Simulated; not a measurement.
A plane-wave DFT run (scalar-relativistic PAW potentials unless the input names others): input and command.

```yaml
crystal:
  lattice:
    - [4.2853274191, 0.0, 0.0]
    - [0.0, 4.2853274191, 0.0]
    - [0.0, 0.0, 10.99069213]
  atoms:
    - { symbol: Sn, position: [0.5, 0.0, 0.37222911] }
    - { symbol: Sn, position: [0.0, 0.5, 0.62777089] }
    - { symbol: Se, position: [0.5, 0.0, 0.61603949] }
    - { symbol: Se, position: [0.0, 0.5, 0.38396051] }
basis:
  ecutwfc: 520.0
kpoints:
  mp_grid: { grid: [1, 1, 1] }
hamiltonian:
  xc: r2scan
scf:
  occupations: { method: gaussian, width: 0.05 }
  max_iter: 100
output:
  forces: true
  eigenvalues: true
  stress: true
```

```bash
dft run input.yaml --threads 1 --pin off --max-ram 2560MiB --backend cpu --events-out ev --progress --plain --runs-dir out
```

Abridged log:
```
Basis set: ecut = 520 eV, 5417 PW (Γ), exchange–correlation on 128×128×360 points (64 copies of the dense FFT grid, shifted against one another)
Bands: 36, of which v1, the nominal top of the filled ones, is band 30 counted from 1 (29 counted from 0)
Symmetry: 16 space group operations
k-points: 1
SCF iter   1: F=—  HF=-23034.068956 eV  |F-HF|=—  |Δ(HF+E_count)|=         —  Δρ=1.43e-2  dr2=7.85e-1  dr2_τ=2.39e-2  ethr=1.77e-3  ⟨swp⟩=8.0  Hψ=150  notcnv=0
SCF iter   2: F=—  HF=-23033.958384 eV  |F-HF|=—  |Δ(HF+E_count)|=   1.11e-1  Δρ=5.35e-3  dr2=7.14e-2  dr2_τ=5.04e-3  ethr=1.31e-3  ⟨swp⟩=2.0  Hψ=58  notcnv=0  defer=1
SCF iter   3: F=—  HF=-23033.975864 eV  |F-HF|=—  |Δ(HF+E_count)|=   1.75e-2  Δρ=2.61e-3  dr2=1.74e-2  dr2_τ=2.84e-4  ethr=1.19e-4  ⟨swp⟩=2.0  Hψ=70  notcnv=0
automatic band count: iteration 3 solves 35 bands in place of 36: the levels show a gap, and the empty bands left out lie too high to hold charge; the band table lists the bands solved (type scf.n_extra_bands for more)
SCF iter   4: F=—  HF=-23033.984038 eV  |F-HF|=—  |Δ(HF+E_count)|=   8.17e-3  Δρ=6.47e-4  dr2=1.32e-3  dr2_τ=2.78e-5  ethr=2.90e-5  ⟨swp⟩=2.0  Hψ=47  notcnv=0
SCF iter   5: F=—  HF=-23033.984402 eV  |F-HF|=—  |Δ(HF+E_count)|=   3.64e-4  Δρ=1.19e-4  dr2=5.00e-5  dr2_τ=1.95e-6  ethr=2.20e-6  ⟨swp⟩=2.0  Hψ=67  notcnv=0
SCF iter   6: F=—  HF=-23033.984399 eV  |F-HF|=—  |Δ(HF+E_count)|=   2.85e-6  Δρ=4.05e-5  dr2=2.26e-6  dr2_τ=1.35e-7  ethr=8.34e-8  ⟨swp⟩=2.0  Hψ=55  notcnv=0
SCF iter   7: F=-23033.984405 eV  HF=-23033.984405 eV  |F-HF|=3.77e-8  |Δ(HF+E_count)|=   6.07e-6  Δρ=7.06e-6  dr2=9.06e-8  dr2_τ=5.56e-9  ethr=1.67e-10  ⟨swp⟩=6.0  Hψ=183  notcnv=0
SCF 1 converged in 7 iterations: F = -23033.984405 eV  dr2 = 9.06e-8
SCF converged after 7 iterations
Free energy (F): -23033.984405 eV
Harris-Foulkes:  -23033.984405 eV  (|F-HF|=3.77e-8)
Internal energy: -23033.984405 eV  (E = F + TS)
E sigma→0 (E₀):  -23033.984405 eV
Fermi energy:    3.333004 eV
--- Forces (eV/Å), atoms counted from 1 ---
  atom   1  Sn     0.00000000     0.00000000     0.44843325
  atom   2  Sn     0.00000000     0.00000000    -0.44843325
  atom   3  Se     0.00000000     0.00000000     2.54648835
  atom   4  Se     0.00000000     0.00000000    -2.54648835
--- Stress (GPa, compression-positive) ---
        3.703515       0.000000       0.000000
        0.000000       3.703515       0.000000
        0.000000       0.000000       4.095766
  P = ⅓ Tr σ = 3.8343 GPa (38.343 kbar)
```

**Question.** What should be changed?

**Answer.** The fault is one k-point for a small cell (kpoints.mp_grid.grid: [6, 6, 4] → [1, 1, 1], the first being the value of the sound run). Setting it back cures it. The run converged all the same, with an energy at zero smearing 254 meV/atom above the reference's, pressure 3.83 GPa, largest force 2.546 eV/Å, gap on the mesh 1.86 eV, so convergence alone doesn't show that an input is right. A reference run from the same start on usual settings converged with pressure 0.00 GPa, largest force 0.014 eV/Å, gap on the mesh 1.78 eV.

The run took 3.4 s on 1 thread of Intel(R) Xeon(R) 6975P-C (Granite Rapids), on a shared host, peak memory 0.77 GiB.